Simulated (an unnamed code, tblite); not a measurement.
RbMgF3: GFN1-xTB, run from Python

These are simulated results from tblite 0.8.0, not measurements. The cell began as a database structure and was relaxed with r2SCAN in plane waves (unnamed code). It may be hypothetical. All runs are without spin polarisation.

Space group Pm-3m (No. 221), cubic; a = 4.059 Å in the conventional setting, 13.38 Å³ an atom. Around Rb lie 12 F at 2.87 Å; around Mg lie 6 F at 2.03 Å; around F lie 2 Mg at 2.03 Å and 4 Rb at 2.87 Å.

tblite solves periodic systems at the zone centre alone, so the script builds a cluster of 2×2×2 conventional cells (40 atoms), which folds in a coarse mesh of k points.

Input script:

```python
import json
from ase import Atoms
from ase.build import make_supercell
from ase.units import Bohr, GPa, Hartree
from tblite.interface import Calculator

atoms = Atoms(['Rb', 'Mg', 'F', 'F', 'F'],
              cell=[[4.05938212, 0.0, 0.0], [0.0, 4.05938212, 0.0], [0.0, 0.0, 4.05938212]],
              scaled_positions=[[0.0, 0.0, 0.0], [0.5, 0.5, 0.5], [0.0, 0.5, 0.5], [0.5, 0.0, 0.5], [0.5, 0.5, 0.0]],
              pbc=True)
cluster = make_supercell(atoms, [[2, 0, 0], [0, 2, 0], [0, 0, 2]])
calc = Calculator('GFN1-xTB', cluster.numbers, cluster.positions / Bohr, lattice=cluster.cell[:] / Bohr, periodic=cluster.pbc)
calc.set('temperature', 0.02 / Hartree)
calc.set('max-iter', 150)
res = calc.singlepoint()
levels = res.get('orbital-energies') * Hartree
nv = round(res.get('orbital-occupations').sum() / 2)
cells = len(cluster) // len(atoms)
out = {'energy_per_cell': res.get('energy') * Hartree / cells, 'homo': levels[nv - 1], 'lumo': levels[nv],
       'stress': (-res.get('virial') * Hartree / cluster.get_volume() / GPa).tolist(), 'charges': res.get('charges')[:len(atoms)].tolist(), 'electrons': 2 * nv / cells}
json.dump(out, open('results.json', 'w'))
for key, value in out.items():
    print(key, value)
```

Command: `python run.py`.

The log:

```
------------------------------------------------------------
  cycle        total energy    energy error   density error
------------------------------------------------------------
      1     -128.0972748104  -1.2804220E+02   9.0389734E-01
      2      1104.563399484   1.2326607E+03   1.5355033E+00
      3      1544.745585526   4.4018219E+02   2.2827315E+00
      4      1181.748723983  -3.6299686E+02   1.8558001E+00
      5     -95.20466376441  -1.2769534E+03   5.1697028E-01
      6     -93.56448348704   1.6401803E+00   3.9127429E-01
      7     -96.77274058070  -3.2082571E+00   3.3857838E-01
      8     -90.50050591355   6.2722347E+00   3.5999199E-01
      9     -132.1739030974  -4.1673397E+01   4.0862643E-01
     10     -132.0673728732   1.0653022E-01   4.3292192E-01
     11     -132.0823905033  -1.5017630E-02   3.8586607E-01
     12     -132.0474279770   3.4962526E-02   3.8715164E-01
     13     -132.0456646813   1.7632957E-03   3.8723520E-01
     14     -132.6403695346  -5.9470485E-01   1.1985744E-01
     15     -130.7050338061   1.9353357E+00   8.8661192E-02
     16     -133.9087568359  -3.2037230E+00   1.3641645E-01
     17     -133.9811397957  -7.2382960E-02   1.2092361E-01
     18     -133.9635606367   1.7579159E-02   3.8424311E-02
     19     -134.1940683424  -2.3050771E-01   2.4477377E-02
     20     -134.1984698227  -4.4014802E-03   2.2528584E-02
     21     -134.2060546341  -7.5848114E-03   2.1146832E-02
     22     -134.2022752547   3.7793793E-03   2.7555804E-02
     23     -134.1550769688   4.7198286E-02   2.8956251E-02
     24     -134.2027013349  -4.7624366E-02   2.2750348E-02
     25     -134.2009110264   1.7903086E-03   2.2230075E-02
     26     -134.2045137741  -3.6027477E-03   1.1519019E-02
     27     -134.2104471475  -5.9333734E-03   8.7115005E-03
     28     -134.2098207234   6.2642412E-04   3.7258657E-03
     29     -134.2115425148  -1.7217914E-03   1.4164348E-03
     30     -134.2120364940  -4.9397926E-04   5.0415823E-04
     31     -134.2121561493  -1.1965530E-04   2.5514698E-04
     32     -134.2121835903  -2.7441024E-05   8.1471002E-05
     33     -134.2121840120  -4.2167193E-07   5.0673808E-05
     34     -134.2121840093   2.7329463E-09   3.8668927E-05
     35     -134.2121840515  -4.2247450E-08   3.3187357E-05
     36     -134.2121840798  -2.8267834E-08   2.9096111E-05
     37     -134.2121840837  -3.8604355E-09   1.0879100E-05
------------------------------------------------------------

energy_per_cell -456.51244378424855
homo 42.58273109704806
lumo 44.755103714885706
stress [[-6.547887664451263, -0.0025742965075791625, -0.0025742965187041116], [-0.002574296507579162, -6.547887664633666, -0.0025742964659815257], [-0.002574296518704103, -0.002574296465981712, -6.547887664757018]]
charges [0.5727816578023528, 0.9977443207595111, -0.5226807608637807, -0.5226807616847622, -0.5226807607846358]
electrons 24.0
```

The cycle table is in hartree for the whole cluster, and the lines after it are in eV (the energy for one cell). The printed stress is in GPa and positive in compression, and the pressure is its mean diagonal.

GFN1-xTB gives a gap of 2.17 eV. On the same cell, plane-wave PBE (unnamed code, 6×6×6 k points and the special points) gives a gap of 7.35 eV and r2SCAN a gap of 8.32 eV; on shared hosts these took about 2.7 and 6.2 core-seconds on the 5-atom cell. Semilocal gaps usually lie below measured ones. xTB was fitted to molecules, so gaps, charges and pressures of solids can be far off, and the gap also depends on the size of the cluster.

The same script was run on cells scaled at fixed shape and fractional coordinates:

```
volume (Å³/atom)  energy (meV/atom)  pressure (GPa, positive in compression)  gap (eV)
           11.77              -42.5                                    -1.01      2.49
           12.58              -28.1                                    -4.47      2.32
           13.38                0.0                                    -6.55      2.17
           14.18               36.2                                    -7.80      2.03
           14.98               77.3                                    -8.53      1.90
```

The minimum lies beyond the smallest of these volumes.

xTB was fitted mostly to molecules, and a small cluster samples few k points, so gaps, pressures and kinks along a curve can be far from a solid's.

The runs are scalar-relativistic, without spin-orbit coupling.
